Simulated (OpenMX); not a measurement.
# Ga (P-1) in OpenMX: convergence with ElectronicTemperature

Aim: find how far ElectronicTemperature must go before the results for Ga settle, at LDA. This setting moves, with any that are tied to it; all else stays.

Everything below comes from runs of OpenMX 3.8.5. Logs are shortened: lines on timing, memory, paths and dates and some standing lists are left out, and cuts for length are marked.

### Step 1. The cell of the first run

The typed cell holds 2 atoms: a = 4.257 Å, b = 4.257 Å, c = 3.332 Å, α = 90.66°, β = 90.66°, γ = 142.09°.

This isn't the form of Ga at room conditions, which is orthorhombic.

The cell isn't the ideal one: atoms moved at random, drawn with an rms of 0.02 Å.

### Step 2. With ElectronicTemperature 3000 K

Ga.dat reads:

```
System.CurrrentDirectory             ./
System.Name                          Ga
DATA.PATH                            ./DFT_DATA13
level.of.stdout                      1
level.of.fileout                     1
Species.Number                       1
<Definition.of.Atomic.Species
  Ga  Ga7.0-s2p2d1           Ga_CA13
Definition.of.Atomic.Species>

Atoms.Number                         2
Atoms.SpeciesAndCoordinates.Unit     Ang
<Atoms.SpeciesAndCoordinates
    1  Ga    1.2920495311    2.9594734735    2.4788793946   6.500  6.500
    2  Ga    1.3554818840   -2.9639751005    0.8499644900   6.500  6.500
Atoms.SpeciesAndCoordinates>

Atoms.UnitVectors.Unit               Ang
<Atoms.UnitVectors
     1.3830000000   -4.0265000000    0.0000000000
     1.3830000000    4.0265000000    0.0000000000
    -0.1174474948    0.0000000000    3.3299294416
Atoms.UnitVectors>

scf.XcType                           LDA
scf.SpinPolarization                 off
scf.ElectronicTemperature            3000.0
scf.energycutoff                     500.0
scf.maxIter                          100
scf.EigenvalueSolver                 band
scf.Kgrid                            7 7 7
scf.Mixing.Type                      rmm-diisk
scf.Init.Mixing.Weight               0.05
scf.Min.Mixing.Weight                0.001
scf.Max.Mixing.Weight                0.3
scf.Mixing.History                   25
scf.Mixing.StartPulay                8
scf.criterion                        1.0e-8
scf.stress.tensor                    on
MD.Type                              nomd
```

Potentials or basis: OpenMX 2013 LDA set, Ga7.0-s2p2d1, grid cutoff 500 Ry.

Launch:

```
> openmx Ga.dat -nt 1 > Ga.std
```

Ga.out:

```text
Required cutoff energy (Ryd) for 3D-grids = 500.0000
      Used cutoff energy (Ryd) for 3D-grids = 495.2777, 495.2777, 504.7276
  Num. of grids of a-, b-, and c-axes = 35, 35, 45

  Num.Grid1.    35
  Num.Grid2.    35
  Num.Grid3.    45

  Cell_Volume =    250.271512234202 (Bohr^3)
  GridVol     =      0.004540072784 (Bohr^3)
  Cell vectors (bohr) of the grid cell (gtv)
    gtv_a =  0.074671172634, -0.217399476943,  0.000000000000
    gtv_b =  0.074671172634,  0.217399476943,  0.000000000000
    gtv_c = -0.004932079627,  0.000000000000,  0.139836760132
    |gtv_a| =  0.229865866535
    |gtv_b| =  0.229865866535
    |gtv_c| =  0.139923710977

***********************************************************

***********************************************************
                  SCF history at MD= 1
***********************************************************

   SCF=   1  NormRD=  1.000000000000  Uele= -15.852001374834
   SCF=   2  NormRD=  0.254929208928  Uele= -15.884119439700
   SCF=   3  NormRD=  0.240061352610  Uele= -15.913328431510
   SCF=   4  NormRD=  0.162088583255  Uele= -16.067454436595
   SCF=   5  NormRD=  0.110322311443  Uele= -16.170338784533
   SCF=   6  NormRD=  0.075572155910  Uele= -16.239169786672
   SCF=   7  NormRD=  0.052046051737  Uele= -16.285300526478
   SCF=   8  NormRD=  0.036009660273  Uele= -16.316263993611
   SCF=   9  NormRD=  0.002128636162  Uele= -16.381114582110
   SCF=  10  NormRD=  0.000473549368  Uele= -16.380324039416
   SCF=  11  NormRD=  0.000008845309  Uele= -16.380189982745
   SCF=  12  NormRD=  0.000002242039  Uele= -16.380183506254
   SCF=  13  NormRD=  0.000000313864  Uele= -16.380184084835
   SCF=  14  NormRD=  0.000000023046  Uele= -16.380184512388
   SCF=  15  NormRD=  0.000000001837  Uele= -16.380184547579
   SCF=  16  NormRD=  0.000000000235  Uele= -16.380184545422

***********************************************************
        Total energy (Hartree) at MD = 1
***********************************************************

  Uele.        -16.380184545422

  Ukin.        173.020175585425
  UH0.       -1671.247748759521
  UH1.           0.002192305020
  Una.         -36.641754046756
  Unl.        -123.755294237904
  Uxc0.        -15.486668052359
  Uxc1.        -15.486668052359
  Ucore.      1536.024881054943
  Uhub.          0.000000000000
  Ucs.           0.000000000000
  Uzs.           0.000000000000
  Uzo.           0.000000000000
  Uef.           0.000000000000
  UvdW           0.000000000000
  Utot.       -153.570884203511

  Note:
[... 19 lines left out ...]
  (see also PRB 72, 045121(2005) for the energy contributions)

  Chemical potential (Hartree)      -0.168575798418

***********************************************************
           Eigenvalues (Hartree) of SCF KS-eq.
***********************************************************

   Chemical Potential (Hatree) =  -0.16857579841773
   Number of States            =  25.99999999999990
   Eigenvalues
              Up-spin           Down-spin

   kloop=0
   k1=  -0.42857 k2=  -0.42857 k3=  -0.42857

    1   -0.72393868557263  -0.72393868557263
    2   -0.72297091842521  -0.72297091842521
    3   -0.72070961590310  -0.72070961590310
    4   -0.72017685798460  -0.72017685798460
    5   -0.71565836075648  -0.71565836075648
    6   -0.71546347998478  -0.71546347998478
[... 13 lines left out ...]
   20    0.83787003397462   0.83787003397462
   21    1.65968343030627   1.65968343030627
   [... 5 higher levels ...]

   kloop=1
   k1=  -0.42857 k2=  -0.42857 k3=  -0.28571

    1   -0.72493056040632  -0.72493056040632
    2   -0.72184270645238  -0.72184270645238
    3   -0.72010858680494  -0.72010858680494
    4   -0.71951928914197  -0.71951928914197
    5   -0.71656032341337  -0.71656032341337
    6   -0.71629781443811  -0.71629781443811
[... 13 lines left out ...]
   20    0.98393477253220   0.98393477253220
   21    1.78034993813303   1.78034993813303
   [... 5 higher levels ...]

   [... 169 further k-points ...]

   kloop=171
   k1=   0.00000 k2=  -0.00000 k3=   0.00000

    1   -0.72610641598758  -0.72610641598758
    2   -0.72594242914117  -0.72594242914117
    3   -0.72473031863310  -0.72473031863310
    4   -0.72438478409969  -0.72438478409969
    5   -0.71430943610321  -0.71430943610321
    6   -0.71333066233617  -0.71333066233617
[... 13 lines left out ...]
   20    1.51897294499842   1.51897294499842
   21    1.64739568922855   1.64739568922855
   [... 5 higher levels ...]

***********************************************************
                   Mulliken populations
***********************************************************

  Total spin moment (muB)   0.000000000

                    Up spin      Down spin     Sum           Diff
      1   Ga      6.500000000  6.500000000  13.000000000   0.000000000
      2   Ga      6.500000000  6.500000000  13.000000000   0.000000000

 Sum of MulP: up   =    13.00000 down          =    13.00000
              total=    26.00000 ideal(neutral)=    26.00000

  Decomposed Mulliken populations

    1   Ga          Up spin      Down spin     Sum           Diff
            multiple
  s           0    0.775660398  0.775660398   1.551320796   0.000000000
   sum over m      0.775660398  0.775660398   1.551320796   0.000000000
  s           1    0.016110312  0.016110312   0.032220624   0.000000000
   sum over m      0.016110312  0.016110312   0.032220624   0.000000000
   sum over m+mul  0.791770710  0.791770710   1.583541419   0.000000000
  px          0    0.243691804  0.243691804   0.487383609   0.000000000
  py          0    0.256726936  0.256726936   0.513453872   0.000000000
  pz          0    0.231658379  0.231658379   0.463316759   0.000000000
   sum over m      0.732077120  0.732077120   1.464154239   0.000000000
  px          1   -0.005120566 -0.005120566  -0.010241132   0.000000000
  py          1   -0.005291227 -0.005291227  -0.010582453   0.000000000
  pz          1   -0.006592266 -0.006592266  -0.013184532   0.000000000
   sum over m     -0.017004058 -0.017004058  -0.034008117   0.000000000
   sum over m+mul  0.715073061  0.715073061   1.430146123   0.000000000
  d3z^2-r^2   0    0.999244678  0.999244678   1.998489355   0.000000000
  dx^2-y^2    0    0.998198659  0.998198659   1.996397319   0.000000000
  dxy         0    0.998775781  0.998775781   1.997551563   0.000000000
  dxz         0    0.999012848  0.999012848   1.998025696   0.000000000
  dyz         0    0.997924263  0.997924263   1.995848525   0.000000000
   sum over m      4.993156229  4.993156229   9.986312458   0.000000000
   sum over m+mul  4.993156229  4.993156229   9.986312458   0.000000000

    2   Ga          Up spin      Down spin     Sum           Diff
            multiple
  s           0    0.775660398  0.775660398   1.551320796   0.000000000
   sum over m      0.775660398  0.775660398   1.551320796   0.000000000
  s           1    0.016110312  0.016110312   0.032220624   0.000000000
   sum over m      0.016110312  0.016110312   0.032220624   0.000000000
   sum over m+mul  0.791770710  0.791770710   1.583541419   0.000000000
  px          0    0.243691804  0.243691804   0.487383609   0.000000000
  py          0    0.256726936  0.256726936   0.513453872   0.000000000
  pz          0    0.231658379  0.231658379   0.463316759   0.000000000
   sum over m      0.732077120  0.732077120   1.464154239   0.000000000
  px          1   -0.005120566 -0.005120566  -0.010241132   0.000000000
  py          1   -0.005291227 -0.005291227  -0.010582453   0.000000000
  pz          1   -0.006592266 -0.006592266  -0.013184532   0.000000000
   sum over m     -0.017004058 -0.017004058  -0.034008117   0.000000000
   sum over m+mul  0.715073061  0.715073061   1.430146123   0.000000000
  d3z^2-r^2   0    0.999244678  0.999244678   1.998489355   0.000000000
  dx^2-y^2    0    0.998198659  0.998198659   1.996397319   0.000000000
  dxy         0    0.998775781  0.998775781   1.997551563   0.000000000
  dxz         0    0.999012848  0.999012848   1.998025696   0.000000000
  dyz         0    0.997924263  0.997924263   1.995848525   0.000000000
   sum over m      4.993156229  4.993156229   9.986312458   0.000000000
   sum over m+mul  4.993156229  4.993156229   9.986312458   0.000000000

***********************************************************
       xyz-coordinates (Ang) and forces (Hartree/Bohr)
***********************************************************

<coordinates.forces
  2
    1    Ga     1.29205   2.95947   2.47888  -0.000027198297 -0.001208388880  0.002159418423
    2    Ga     1.35548  -2.96398   0.84996   0.000027198297  0.001208388880 -0.002159418423
coordinates.forces>

***********************************************************
       Fractional coordinates of the final structure
***********************************************************

     1     Ga     0.13122799998836   0.86622699998836   0.74442399998990
     2     Ga     0.86894800001765   0.13283100001765   0.25525000000949
```

Wall time 46 s (1 thread of Arm Neoverse V1, shared host); peak memory 0.53 GiB.

What came out:

```
Free energy            : -4179.0482 eV
Pressure               : 0.1 GPa
Largest force          : 0.127 eV/Å
Band gap on the k mesh : none (metal or under the smearing width)
```

### Step 3. With ElectronicTemperature 2000 K

Ga.dat: that of step 2 with these lines changed.

```diff
@@ -26,3 +26,3 @@
 scf.SpinPolarization                 off
-scf.ElectronicTemperature            3000.0
+scf.ElectronicTemperature            2000.0
 scf.energycutoff                     500.0
```

Potentials or basis: OpenMX 2013 LDA set, Ga7.0-s2p2d1, grid cutoff 500 Ry.

Launch:

```
> openmx Ga.dat -nt 1 > Ga.std
```

It took 46 s on 1 thread of Arm Neoverse V1, shared host; peak memory 0.53 GiB.

What came out:

```yaml
Free_energy: -4179.0005 eV
Pressure: -0.1 GPa
Largest_force: 0.129 eV/Å
Band_gap_on_the_k_mesh: none (metal or under the smearing width)
```

### Step 4. With ElectronicTemperature 1200 K

Ga.dat: that of step 3 with these lines changed.

```diff
@@ -26,3 +26,3 @@
 scf.SpinPolarization                 off
-scf.ElectronicTemperature            2000.0
+scf.ElectronicTemperature            1200.0
 scf.energycutoff                     500.0
```

Launch:

```
> openmx Ga.dat -nt 1 > Ga.std
```

Wall time 46 s (1 thread of Arm Neoverse V1, shared host); peak memory 0.53 GiB.

What came out:

```yaml
Free_energy: -4178.9766 eV
Pressure: -0.2 GPa
Largest_force: 0.134 eV/Å
Band_gap_on_the_k_mesh: none (metal or under the smearing width)
```

### Step 5. With ElectronicTemperature 800 K

Ga.dat: that of step 4 with these lines changed.

```diff
@@ -26,3 +26,3 @@
 scf.SpinPolarization                 off
-scf.ElectronicTemperature            1200.0
+scf.ElectronicTemperature            800.0
 scf.energycutoff                     500.0
```

Launch:

```
> openmx Ga.dat -nt 1 > Ga.std
```

Run time: 46 s. Hardware: 1 thread of Arm Neoverse V1, shared host; peak memory 0.53 GiB.

What came out:

| Item | Value |
| --- | --- |
| Free energy | -4178.9696 eV |
| Pressure | -0.2 GPa |
| Largest force | 0.138 eV/Å |
| Band gap on the k mesh | none (metal or under the smearing width) |

### Step 6. With ElectronicTemperature 500 K

Ga.dat: that of step 5 with these lines changed.

```diff
@@ -26,3 +26,3 @@
 scf.SpinPolarization                 off
-scf.ElectronicTemperature            800.0
+scf.ElectronicTemperature            500.0
 scf.energycutoff                     500.0
```

Potentials or basis: OpenMX 2013 LDA set, Ga7.0-s2p2d1, grid cutoff 500 Ry.

Launch:

```
> openmx Ga.dat -nt 1 > Ga.std
```

Run time: 45 s. Hardware: 1 thread of Arm Neoverse V1, shared host; peak memory 0.53 GiB.

Results:

```
Free energy            : -4178.9664 eV
Pressure               : -0.2 GPa
Largest force          : 0.141 eV/Å
Band gap on the k mesh : none (metal or under the smearing width)
```

### Step 7. With ElectronicTemperature 300 K

Ga.dat: that of step 6 with these lines changed.

```diff
@@ -26,3 +26,3 @@
 scf.SpinPolarization                 off
-scf.ElectronicTemperature            500.0
+scf.ElectronicTemperature            300.0
 scf.energycutoff                     500.0
```

Launch:

```
> openmx Ga.dat -nt 1 > Ga.std
```

Run time: 45 s. Hardware: 1 thread of Arm Neoverse V1, shared host; peak memory 0.53 GiB.

What came out:

```yaml
Free_energy: -4178.9652 eV
Pressure: -0.2 GPa
Largest_force: 0.142 eV/Å
Band_gap_on_the_k_mesh: none (metal or under the smearing width)
```

### Step 8. With ElectronicTemperature 150 K

Ga.dat: that of step 7 with these lines changed.

```diff
@@ -26,3 +26,3 @@
 scf.SpinPolarization                 off
-scf.ElectronicTemperature            300.0
+scf.ElectronicTemperature            150.0
 scf.energycutoff                     500.0
```

Launch:

```
> openmx Ga.dat -nt 1 > Ga.std
```

Wall time 44 s (1 thread of Arm Neoverse V1, shared host); peak memory 0.53 GiB.

What came out:

| Property | Result |
| --- | --- |
| Free energy | -4178.9647 eV |
| Pressure | -0.2 GPa |
| Largest force | 0.139 eV/Å |
| Band gap on the k mesh | none (metal or under the smearing width) |

### Step 9. With ElectronicTemperature 75 K

Ga.dat: that of step 8 with these lines changed.

```diff
@@ -26,3 +26,3 @@
 scf.SpinPolarization                 off
-scf.ElectronicTemperature            150.0
+scf.ElectronicTemperature            75.0
 scf.energycutoff                     500.0
```

Potentials or basis: OpenMX 2013 LDA set, Ga7.0-s2p2d1, grid cutoff 500 Ry.

Launch:

```
> openmx Ga.dat -nt 1 > Ga.std
```

It took 45 s on 1 thread of Arm Neoverse V1, shared host; peak memory 0.53 GiB.

The run converged. Its results:

| Item | Value |
| --- | --- |
| Free energy | -4178.9646 eV |
| Pressure | -0.3 GPa |
| Largest force | 0.138 eV/Å |
| Band gap on the k mesh | none (metal or under the smearing width) |

### Step 10. Summary

```csv
ElectronicTemperature,"energy less the tightest run, at zero smearing (meV/atom)",pressure (GPa),largest force (eV/Å),SCF cycles,CPU time (s),peak memory (GiB)
3000 K,1.06,0.10,0.127,16,46,0.53
2000 K,1.03,-0.09,0.129,16,46,0.53
1200 K,0.47,-0.17,0.134,16,46,0.53
800 K,0.17,-0.19,0.138,16,46,0.53
500 K,0.02,-0.20,0.141,16,45,0.53
300 K,0.00,-0.22,0.142,16,45,0.53
150 K,0.02,-0.24,0.139,16,44,0.53
75 K,0.00,-0.26,0.138,17,45,0.53
```

Against the tightest run, the energy stays within 1 meV/atom from 1200 K on; the pressure stays within 0.1 GPa from 1200 K on; the largest force stays within 0.005 eV/Å from 1200 K on. The tightest run that finished is the yardstick and may itself not be fully converged.

Caveats: the basis of atomic orbitals isn't converged, which shifts pressures, moduli and gaps.
